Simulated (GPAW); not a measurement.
# NaI (Fm-3m) in GPAW: notebook

The runs below take NaI through equation of state, band structure, with r2SCAN, PBE.

All numbers are computed with GPAW 26.7.0; they aren't measurements. Logs are shortened: lines on timing, memory, paths and dates and some standing lists are left out, and cuts for length are marked. The log counts tension as positive stress, the text compression.

### 1 Starting point

The structure is cubic, space group Fm-3m (No. 225). Conventional cell: a = 6.473 Å, b = 6.473 Å, c = 6.473 Å, α = 90.00°, β = 90.00°, γ = 90.00°. I (site symmetry m-3m) is surrounded by 6 Na at 3.24 Å. Around Na (site symmetry m-3m) lie 6 I at 3.24 Å.

### 2 Equation of state, r2SCAN

run.py

```python
from ase import Atoms
from ase.eos import EquationOfState
from ase.io import Trajectory
from ase.units import GPa
from gpaw import GPAW, PW

atoms = Atoms(['I', 'Na'],
              cell=[[0.0, 3.2364, 3.2364],
                    [3.2364, 0.0, 3.2364],
                    [3.2364, 3.2364, 0.0]],
              scaled_positions=[[0.5, 0.5, 0.5],
                                [0.0, 0.0, 0.0]],
              pbc=True)

traj = Trajectory('eos.traj', 'w')
volumes, energies = [], []
for x in [0.94, 0.96, 0.98, 1.0, 1.02, 1.04, 1.06]:
    a = atoms.copy()
    a.set_cell(atoms.cell * x**(1 / 3), scale_atoms=True)
    calc = GPAW(mode=PW(800),
                xc='MGGA_X_R2SCAN+MGGA_C_R2SCAN',
                kpts={'size': (7, 7, 7), 'gamma': True},
                occupations={'name': 'fermi-dirac', 'width': 0.05},
                nbands=15,
                convergence={'density': 1e-05, 'energy': 1e-05},
                maxiter=150,
                txt=f'eos-{x:.2f}.txt')
    a.calc = calc
    energies.append(a.get_potential_energy(force_consistent=True))
    volumes.append(a.get_volume())
    p = -a.get_stress()[:3].mean() / GPa
    calc.write(f'eos-{x:.2f}.gpw')
    traj.write(a)
    print(f'{x:.2f} {volumes[-1]:10.4f} A^3 {energies[-1]:14.6f} eV {p:9.3f} GPa', flush=True)

v0, e0, B = EquationOfState(volumes, energies, eos='birchmurnaghan').fit()
print(f'V0 = {v0:.4f} A^3, E0 = {e0:.6f} eV, B0 = {B / GPa:.2f} GPa')
```

Potentials or basis: GPAW PAW data sets (gpaw-data 1.2.1), pw.

Started as:

```console
$ OMP_NUM_THREADS=1 python run.py
```

The program printed:

```text
__  _  _
 | _ |_)|_||  |
 |__||  | ||/\| - 26.7.0

Input parameters:
  mode=PW(ecut=800.0),
  convergence={'density': 1e-05, 'energy': 1e-05},
  kpts=MonkhorstPack(size=(7, 7, 7), gamma=True),
  maxiter=150,
  nbands=15,
  occupations=Occupations(name='fermi-dirac', width=0.05),
  xc=XC(name='MGGA_X_R2SCAN+MGGA_C_R2SCAN')

Diagonalizing LCAO Hamiltonian
Converting LCAO to pw mode

                 I

       Na

Atoms  # Å, Bohr magnetons
|   | symbol |        x |        y |        z |    initial magnetic moments |
|---|--------|----------|----------|----------|-----------------------------|
| 0 |      I | 3.170332 | 3.170332 | 3.170332 | ( 0.0000,  0.0000,  0.0000) |
| 1 |     Na | 0.000000 | 0.000000 | 0.000000 | ( 0.0000,  0.0000,  0.0000) |

Unit cell  # Å
| periodic |        x |        y |        z |  lengths |    angles |
|----------|----------|----------|----------|----------|-----------|
|      yes | 0.000000 | 3.170332 | 3.170332 | 4.483527 | 60.000000 |
|      yes | 3.170332 | 0.000000 | 3.170332 | 4.483527 | 60.000000 |
|      yes | 3.170332 | 3.170332 | 0.000000 | 4.483527 | 60.000000 |

Number of symmetries: 48
Symmetry operations  # r_c * U_cc + t_c -> r_c
|    | kind |            matrix            |
|----|------|------------------------------|
|  0 |  σ   |  1, 0, 0,  1, 0,-1,  1,-1, 0 |
|  1 |  C2  |  1, 0, 0,  1,-1, 0,  1, 0,-1 |
|  2 |  E   |  1, 0, 0,  0, 1, 0,  0, 0, 1 |
|  3 |  σ   |  1, 0, 0,  0, 0, 1,  0, 1, 0 |
|  4 |  C4  |  1, 0,-1,  1, 0, 0,  1,-1, 0 |
|  5 |  S6  |  1, 0,-1,  1,-1, 0,  1, 0, 0 |
|  6 |  σ   |  1, 0,-1,  0, 1,-1,  0, 0,-1 |
|  7 |  C3  |  1, 0,-1,  0, 0,-1,  0, 1,-1 |
|  8 |  S6  |  1,-1, 0,  1, 0, 0,  1, 0,-1 |
|  9 |  C4  |  1,-1, 0,  1, 0,-1,  1, 0, 0 |
| 10 |  C3  |  1,-1, 0,  0,-1, 1,  0,-1, 0 |
| 11 |  σ   |  1,-1, 0,  0,-1, 0,  0,-1, 1 |
| 12 |  σ   |  0, 1, 0,  1, 0, 0,  0, 0, 1 |
| 13 |  C4  |  0, 1, 0,  0, 1,-1, -1, 1, 0 |
| 14 |  C3  |  0, 1, 0,  0, 0, 1,  1, 0, 0 |
| 15 |  S6  |  0, 1, 0, -1, 1, 0,  0, 1,-1 |
| 16 |  C2  |  0, 1,-1,  1, 0,-1,  0, 0,-1 |
| 17 |  σ   |  0, 1,-1,  0, 1, 0, -1, 1, 0 |
| 18 |  S4  |  0, 1,-1,  0, 0,-1,  1, 0,-1 |
| 19 |  C4  |  0, 1,-1, -1, 1, 0,  0, 1, 0 |
| 20 |  C3  |  0, 0, 1,  1, 0, 0,  0, 1, 0 |
| 21 |  σ   |  0, 0, 1,  0, 1, 0,  1, 0, 0 |
| 22 |  S6  |  0, 0, 1,  0,-1, 1, -1, 0, 1 |
| 23 |  C4  |  0, 0, 1, -1, 0, 1,  0,-1, 1 |
| 24 |  S4  |  0, 0,-1,  1, 0,-1,  0, 1,-1 |
| 25 |  C3  |  0, 0,-1,  0, 1,-1,  1, 0,-1 |
| 26 |  C2  |  0, 0,-1,  0,-1, 0, -1, 0, 0 |
| 27 |  S6  |  0, 0,-1, -1, 0, 0,  0,-1, 0 |
| 28 |  S4  |  0,-1, 1,  1,-1, 0,  0,-1, 0 |
| 29 |  C4  |  0,-1, 1,  0, 0, 1, -1, 0, 1 |
| 30 |  C2  |  0,-1, 1,  0,-1, 0,  1,-1, 0 |
| 31 |  σ   |  0,-1, 1, -1, 0, 1,  0, 0, 1 |
| 32 |  C3  |  0,-1, 0,  1,-1, 0,  0,-1, 1 |
| 33 |  S6  |  0,-1, 0,  0, 0,-1, -1, 0, 0 |
| 34 |  S4  |  0,-1, 0,  0,-1, 1,  1,-1, 0 |
| 35 |  C2  |  0,-1, 0, -1, 0, 0,  0, 0,-1 |
| 36 |  C2  | -1, 1, 0,  0, 1, 0,  0, 1,-1 |
| 37 |  S6  | -1, 1, 0,  0, 1,-1,  0, 1, 0 |
| 38 |  S4  | -1, 1, 0, -1, 0, 1, -1, 0, 0 |
| 39 |  C3  | -1, 1, 0, -1, 0, 0, -1, 0, 1 |
| 40 |  S6  | -1, 0, 1,  0, 0, 1,  0,-1, 1 |
| 41 |  C2  | -1, 0, 1,  0,-1, 1,  0, 0, 1 |
| 42 |  C3  | -1, 0, 1, -1, 1, 0, -1, 0, 0 |
| 43 |  S4  | -1, 0, 1, -1, 0, 0, -1, 1, 0 |
| 44 |  C2  | -1, 0, 0,  0, 0,-1,  0,-1, 0 |
| 45 |  i   | -1, 0, 0,  0,-1, 0,  0, 0,-1 |
| 46 |  σ   | -1, 0, 0, -1, 1, 0, -1, 0, 1 |
| 47 |  C2  | -1, 0, 0, -1, 0, 1, -1, 1, 0 |

BZ-sampling:
  Number of BZ points: 343
  Number of IBZ points: 20

  Monkhorst-Pack size: [7, 7, 7]
  Monkhorst-Pack shift: [0, 0, 0]

K-points  # in reciprocal-cell coordinates
|     |                                coordinates |     weight |
|-----|--------------------------------------------|------------|
|   0 | (  0.00000000,   0.00000000,   0.00000000) | 0.00291545 |
|   1 | (  0.14285714,   0.14285714,   0.00000000) | 0.01749271 |
|   2 | (  0.14285714,   0.14285714,   0.14285714) | 0.02332362 |
|   3 | (  0.28571429,   0.14285714,   0.14285714) | 0.03498542 |
|   4 | (  0.28571429,   0.28571429,   0.00000000) | 0.01749271 |
|   5 | (  0.28571429,   0.28571429,   0.14285714) | 0.06997085 |
|   6 | (  0.28571429,   0.28571429,   0.28571429) | 0.02332362 |
|   7 | (  0.42857143,  -0.28571429,  -0.28571429) | 0.03498542 |
|   8 | (  0.42857143,   0.28571429,  -0.42857143) | 0.13994169 |
|   9 | (  0.42857143,   0.28571429,  -0.28571429) | 0.06997085 |
| ... |                                            |            |
|  19 | (  0.42857143,   0.42857143,   0.42857143) | 0.02332362 |

Plane wave coefficients: 3302
Cutoff: 800.0 eV

Spin-components: 1 (collinear spins)
Bands:           15
Projectors:      10
Spin-degeneracy: 2
Datatype:        complex128

Parallelization:
  kpt:    1
  domain: 1
  band:   1

Density:
  Valence electrons: 14.0
  Components: 1
  Grid points: [30 30 30]
  Charge: 0.0  # |e|

Potential:
  Grid points: [30 30 30]

species:
  I:
    name:    Iodine
    Z:       53.0
    valence: 7
    core:    46
    charge:  0.0  # [|e|]
    compensation charges:
      type: gauss
      rc: 0.37  # [Å]
      lmax: 2
    cutoffs:
      filter: 2.06  # [Å]
      core: 2.90  # [Å]
    projectors
    | kind |    occ | energy [eV] | rcut [Å] |
    |------|--------|-------------|----------|
    |   5s |  2.000 |     -17.382 |    1.164 |
    |   5p |  5.000 |      -7.088 |    1.164 |
    |    s |        |       9.829 |    1.164 |
    |    p |        |      20.123 |    1.164 |
    |    d |        |       0.000 |    1.164 |

    Using partial waves for I as LCAO basis

  Na:
    name:    Sodium
    Z:       11.0
    valence: 7
    core:    4
    charge:  0.0  # [|e|]
    compensation charges:
      type: gauss
      rc: 0.37  # [Å]
      lmax: 2
    cutoffs:
      filter: 2.17  # [Å]
      core: 2.59  # [Å]
    projectors
    | kind |    occ | energy [eV] | rcut [Å] |
    |------|--------|-------------|----------|
    |   3s |  1.000 |      -2.744 |    1.201 |
    |   2p |  6.000 |     -28.672 |    1.217 |
    |   3p |  0.000 |      -0.743 |    1.217 |
    |    s |        |      24.468 |    1.201 |
    |    d |        |       0.000 |    1.238 |

    Using partial waves for Na as LCAO basis

Reference energy: -197959.406164  # eV

eigensolver:
  PPCG
  Converge bands: occupied
  niter=2

density mixing:
  MSR1-Mixer
  Pratt-step length: 0.05
  Maximum mixing coefficient: 0.75
  Old densities: 10
  SVD Regularization: 0.005
  Good broyden scale: 1.0
  Trust region scale: 1.0
  Backstep threshold: 4.0
  History deletion threshold: 6.0
  Fourier metric: weight=20.0, sigma=0.015

occupation numbers:
  Fermi-Dirac:
    width: 0.0500  # eV

poisson solver:
  ecut: 6400.0  # eV

xc functional:
  name: MGGA_X_R2SCAN+MGGA_C_R2SCAN with 2 nearest neighbor stencil

convergence criteria:
- Maximum integral of absolute [dens]ity change: 1e-05 electrons / valence electron
- Maximum [total energy] change in last 3 cyles: 1e-05 eV / valence electron
- Maximum integral of absolute [eigenst]ate change: 4e-08 eV^2 / valence electron
maximum number of iterations: 150

SCF iterations
|iter     | |      energy | eigst |  dens |
|---------|-|-------------|-------|-------|
|iter:   1| |  -24.378392 | -1.23 |       |
|iter:   2| |  -23.410671 | -1.51 | -1.45 |
|iter:   3| |-1424.820087 | +1.81 | -1.37 |
|iter:   4| |  -19.798024 | +1.69 | +0.68 |
|iter:   5| |  -23.321024 | +0.13 | -1.02 |
|iter:   6| |  -23.421529 | -1.42 | -1.65 |
|iter:   7| |  -23.423437 | -3.06 | -2.16 |
|iter:   8| |  -23.423769 | -4.11 | -2.31 |
|iter:   9| |  -23.423829 | -5.18 | -2.92 |
|iter:  10| |  -23.423812c| -6.46 | -3.05 |
|iter:  11| |  -23.423800c| -6.70 | -3.16 |
|iter:  12| |  -23.423798c| -7.54c| -3.38 |
|iter:  13| |  -23.423795c| -7.02 | -3.48 |
|iter:  14| |  -23.423794c| -7.47c| -3.81 |
|iter:  15| |  -23.423794c| -7.83c| -4.19 |
|iter:  16| |  -23.423794c| -8.39c| -5.60c|

Converged in 16 steps
Energy contributions relative to reference atoms: (reference = -197959.406164)

Energy contributions:
  Kinetic:           7.088536
  Coulomb:          -6.006021
  Zero:             -0.334074
  External:          0.000000
  Xc:              -24.172235
  Entropy:           0.000000
  Spinorbit:         0.000000
  ----------------------------
  Free energy:     -23.423794
  Extrapolated:    -23.423794

dipole moment: (-5.866649, -5.866649, -5.866649)  # |e|*Ang

Fermi level: 3.441
Eigenvalues  # (at kpt = [0.000, 0.000, 0.000])
| band index |      eig [eV] | occ [0-2] |
|------------|---------------|-----------|
|          0 |       -22.321 |     2.000 |
|          1 |       -22.321 |     2.000 |
|          2 |       -22.321 |     2.000 |
|          3 |       -10.665 |     2.000 |
|          4 |         0.825 |     2.000 |
|          5 |         0.825 |     2.000 |
|          6 |         0.825 |     2.000 |
|          7 |         5.467 |     0.000 |
|          8 |         9.364 |     0.000 |
|          9 |         9.364 |     0.000 |
|         10 |         9.364 |     0.000 |
|         11 |        11.392 |     0.000 |
|         12 |        11.392 |     0.000 |
|         13 |        12.160 |     0.000 |
|         14 |        13.797 |     0.000 |

Gap: 4.641 eV
Transition (v -> c):
  (s=0, k=0, n=6, [0.00, 0.00, 0.00]) -> (s=0, k=0, n=7, [0.00, 0.00, 0.00])
No difference between direct/indirect transitions

Stress tensor  # eV/Ang^3
|         x |         y |         z |
|-----------|-----------|-----------|
| -0.007325 |  0.000000 |  0.000000 |
|  0.000000 | -0.007325 | -0.000000 |
|  0.000000 | -0.000000 | -0.007325 |

# Writing to eos-0.94.gpw (mode='')
```

Run time: 9.7 min. Hardware: 1 thread of Arm Neoverse V2, shared host; peak memory 0.78 GiB.

What came out:

* Equilibrium volume: 33.82 Å³/atom (rough: see the caveat)
* Bulk modulus: 17.1 GPa (rough)

Energy against volume, from the lowest point:
| volume (Å³/atom) | energy (meV/atom) |
| --- | --- |
| 31.865 | 6.71 |
| 32.543 | 2.73 |
| 33.221 | 0.56 |
| 33.899 | 0.00 |
| 34.577 | 0.82 |
| 35.255 | 2.99 |
| 35.933 | 6.29 |

Caveat: the PAW data sets were made with another functional, which shifts forces and pressure a little.

### 3 Band structure, PBE

run.py

```python
from ase import Atoms
from ase.dft.bandgap import bandgap
from ase.io import write
from ase.units import GPa
from gpaw import GPAW, PW

atoms = Atoms(['I', 'Na'],
              cell=[[0.0, 3.2364, 3.2364],
                    [3.2364, 0.0, 3.2364],
                    [3.2364, 3.2364, 0.0]],
              scaled_positions=[[0.5, 0.5, 0.5],
                                [0.0, 0.0, 0.0]],
              pbc=True)

calc = GPAW(mode=PW(800),
            xc='PBE',
            kpts={'size': (7, 7, 7), 'gamma': True},
            occupations={'name': 'fermi-dirac', 'width': 0.05},
            nbands=15,
            convergence={'density': 1e-05, 'energy': 1e-05},
            maxiter=150,
            txt='gpaw.txt')
atoms.calc = calc
energy = atoms.get_potential_energy()
forces = atoms.get_forces()
stress = atoms.get_stress()
calc.write('gs.gpw')
write('result.traj', atoms)
print(f'Energy: {energy:.6f} eV')
print('Forces (eV/A):')
print(forces.round(4))
print('Stress (GPa):', (stress / GPa).round(3))
print('Fermi level:', round(calc.get_fermi_level(), 4), 'eV')
print(f'Gap: {bandgap(calc)[0]:.4f} eV, direct: {bandgap(calc, direct=True)[0]:.4f} eV')

path = atoms.cell.bandpath('GXWKGLUWLK,UX', npoints=100, eps=1e-4)
bs_calc = calc.fixed_density(kpts=path, symmetry='off', nbands=28,
                             convergence={'bands': 'CBM+6.0', 'eigenstates': 1e-6}, txt='bands.txt')
bs = bs_calc.band_structure()
bs.write('bs.json')
print(f'Gap on the path: {bandgap(bs_calc)[0]:.4f} eV')
```

Potentials or basis: GPAW PAW data sets (gpaw-data 1.2.1), pw.

Started as:

```console
$ OMP_NUM_THREADS=1 python run.py
```

Run time: 83 s. Hardware: 1 thread of Arm Neoverse V2, shared host; peak memory 0.44 GiB.

Results (log left out):

```yaml
Free_energy: -5.3876 eV
Pressure: 0.4 GPa
Band_gap_on_the_k_mesh: 3.66 eV, direct
Band_gap_along_the_path: 3.66 eV, direct
```

Levels at the corners of the path, in eV from the valence-band top:
```tsv
point	band 5	band 6	band 7	band 8	band 9	band 10
Γ	0.00	0.00	0.00	3.66	7.97	7.97
X	-1.90	-0.74	-0.74	4.51	5.57	9.89
W	-1.40	-1.40	-0.93	5.84	7.51	7.51
K	-1.63	-1.34	-0.60	5.23	6.70	8.72
Γ	0.00	0.00	0.00	3.66	7.97	7.97
L	-2.18	-0.28	-0.28	5.11	7.47	7.47
U	-1.63	-1.34	-0.60	5.23	6.70	8.72
W	-1.40	-1.40	-0.93	5.84	7.51	7.51
L	-2.18	-0.28	-0.28	5.11	7.47	7.47
K	-1.63	-1.34	-0.60	5.23	6.70	8.72
U	-1.63	-1.34	-0.60	5.23	6.70	8.72
X	-1.90	-0.74	-0.74	4.51	5.57	9.89
```

Caveat: spin-orbit coupling is left out, which moves the levels of the heavy elements. A hybrid or GW would open this gap; PBE tends to underestimate it.
